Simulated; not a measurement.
## Cu: energy above lowest point against volume scale

All results are calculated. Free energy against uniform scaling of the volume at fixed shape and fractions; periodic cell, basis, potentials, k mesh and filling as listed.

The cell before it is scaled or strained (space group I4/mmm, No. 139):
```
Cu
1.0
     -1.4476     1.4476     1.3807
      1.4476    -1.4476     1.3807
      1.4476     1.4476    -1.3807
Cu
1
Direct
  0.00000 0.00000 0.00000
```

Settings of every row: functional x:pbe c:pbe; dispersion none; potentials PAW; wave cutoff 500 eV; density cutoff 2000 eV; k mesh 11x11x11; k shift 0x0x0; occupations fermi dirac; smearing width 0.02 eV; spin none.

Limits: coarse k mesh, up to 40 meV an atom off; the cell comes from a prototype or a list of computed structures and needn't be the stable phase.

| row | volume scale | V (Å³/atom) | energy above lowest point (meV/atom) |
| --- | --- | --- | --- |
| 1 | 0.9406 | 10.886 | 55.9 |
| 2 | 0.9703 | 11.23 | ? |
| 3 | 1 | 11.573 | 7.3 |
| 4 | 1.0297 | 11.917 | 0 |
| 5 | 1.0594 | 12.261 | 1.6 |

Question: what energy above lowest point should row 2 give?

Worked fit of energy above lowest point. Take u = (V_r/V)^(2/3) − 1 with V_r = 11.745 Å³ an atom, which is twice the finite (Eulerian) strain; such expansions in the strain, on which the Birch-Murnaghan equation of state is built, carry the rest volume and the bulk modulus. The shown rows have u = 0.05194, 0.00988, -0.00965, -0.02826. Least squares give energy above lowest point = 2.4 + 380.2 × u + 12507 × u² meV/atom; a straight line predicts inner rows, each left out in turn, worse (root mean square 12 against 0.22 meV/atom). The rows lie off it by 0.0, -0.1, 0.1, 0.0. Its lowest point lies at u = -0.0152, or V = 12.02 Å³ an atom, and the curvature there gives the bulk modulus at fixed shape and fractions, B = (4/9)(1 + u)² E″(u)/V = 144 GPa. Letting shape and atoms relax would as a rule lower it, by much in layered, chain or molecular crystals. The withheld row has u = 0.03034, so the fit gives 2.4 + 380.2 × (0.03034) + 12507 × (0.03034)² = 25.4 meV/atom.

The calculation gave 25.3 meV/atom. The fit lies 0.1 meV/atom (0.18 % of the column's range) above it, one unit of the last digit.

Cost: 5 timed runs behind this took 1.4 to 1.6 s of wall time each (median 1.5 s), on one thread (processor not recorded). The program was a development build.
